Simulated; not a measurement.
The system is EuZn2P2.

```
Eu Zn P
1.0
     4.06419    0.00000    0.00000
    -2.03209    3.51969    0.00000
     0.00000    0.00000    6.91073
Eu Zn P
1 2 2
Direct
  0.00000 0.00000 0.00000
  0.33333 0.66667 0.63406
  0.66667 0.33333 0.36594
  0.33333 0.66667 0.27023
  0.66667 0.33333 0.72977
```

The cell is a database's computed one.

| Property | Result |
| --- | --- |
| Program | unnamed code |
| Task | relaxation of cell and atoms |
| Functional | revPBE |
| Dispersion | D3(BJ) |
| Potentials or basis | built-in PAW |
| Cutoff | 420 eV (not typed: the program's choice for these potentials) |
| k mesh | 8 × 8 × 4 |
| Occupations | fermi-dirac, width 0.05 eV |
| Spin | collinear spin, ferromagnetic start |
| Starting moments | [7.0, 0.0, 0.0, 0.0, 0.0] μB |

At the start: volume 19.77 Å³/atom.

Problem. How do energy, volume and symmetry change on relaxing?

Solution. It ends after 7 steps and the volume is 18.54 Å³/atom (-6.2 %); space group P-3m1 (No. 164, to 0.05 Å); moment 7.00 μB per cell.

Step by step:
```csv
step,energy change (eV),largest force (eV/Å),volume (Å³)
1,0.0000,0.1657,98.86
2,-0.0779,0.3562,91.83
3,-0.0942,0.0460,92.72
4,-0.0945,0.0084,92.71
5,-0.0913,0.0086,92.71
6,-0.0913,0.0035,92.68
7,-0.0913,0.0035,92.68
```

Final structure:
```
Eu Zn P
1.0
     3.99762    0.00000    0.00000
    -1.99881    3.46204    0.00000
     0.00000    0.00000    6.69666
Eu Zn P
1 2 2
Direct
  0.00000 0.00000 0.00000
  0.33333 0.66667 0.63433
  0.66667 0.33333 0.36567
  0.33333 0.66667 0.26411
  0.66667 0.33333 0.73589
```

Caveat: the plane-wave basis is chosen anew once the cell has moved, so the energies of steps on either side of that aren't comparable; a cell with one magnetic atom can't hold antiferromagnetic order, which such compounds often take; without U or exact exchange the f levels are misplaced, which can close gaps and shift moments and volumes; the PAW data sets come from PBE, with cores solved anew for the run's functional, which leaves a small shift of forces and pressure.

Time and hardware: the revPBE+D3(BJ) cell relaxation behind this (5 atoms in its input) took 2.1 min of wall time on 2 threads of Intel Xeon at 2.5 GHz (Skylake/Cascade Lake), with a peak memory of 0.57 GiB. The command was `dft run input.yaml --threads 2 --pin off --max-ram 5632MiB --backend cpu --events-out ev --progress --plain --runs-dir out`. The host was shared with other jobs. The program was a development build.
